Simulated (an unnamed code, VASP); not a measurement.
**CoH: VASP beside the unnamed code**

```
CELL_PARAMETERS angstrom
0.00000 1.85231 1.85231
1.85231 0.00000 1.85231
1.85231 1.85231 0.00000
ATOMIC_POSITIONS crystal
Co 0.00000 0.00000 0.00000
H 0.50000 0.50000 0.50000
```

The cell comes from a database or a generator and needn't be the stable form of this composition.

Alike in both runs: functional PBE; k mesh 8 × 8 × 8; occupations gaussian, width 0.1 eV; collinear spin.

The unnamed code relaxed the structure, and its values are those at the end. VASP's run is a single point on that final structure, the one shown.

|  | VASP | unnamed code |
| --- | --- | --- |
| version | VASP 6.6.1 | unnamed code |
| potentials or method | VASP PAW PBE potentials, release 64 (Co, H) | scalar-relativistic, plane waves, PAW |
| plane-wave cutoff (eV) | 520 | 420 |
| valence electrons in the cell | 10 | 18 |

```csv
,VASP,unnamed code,unnamed code less VASP
gap on the k mesh at the Fermi level (eV),none,none,-
pressure (GPa),-0.5,0.1,+0.54
net moment per atom (μB),0.60,0.61,+0.006
size of the moment on the site where the two differ most (μB),1.24,1.21,-0.030
```

Site moments also hang on the region over which each program counts them. A gap of «none» marks a metal or a gap that the smearing closes. The two sets of potentials don't hold the same shells in valence.

Caveats: the k mesh is coarse (spacing up to 0.37 Å⁻¹), so the values aren't converged.
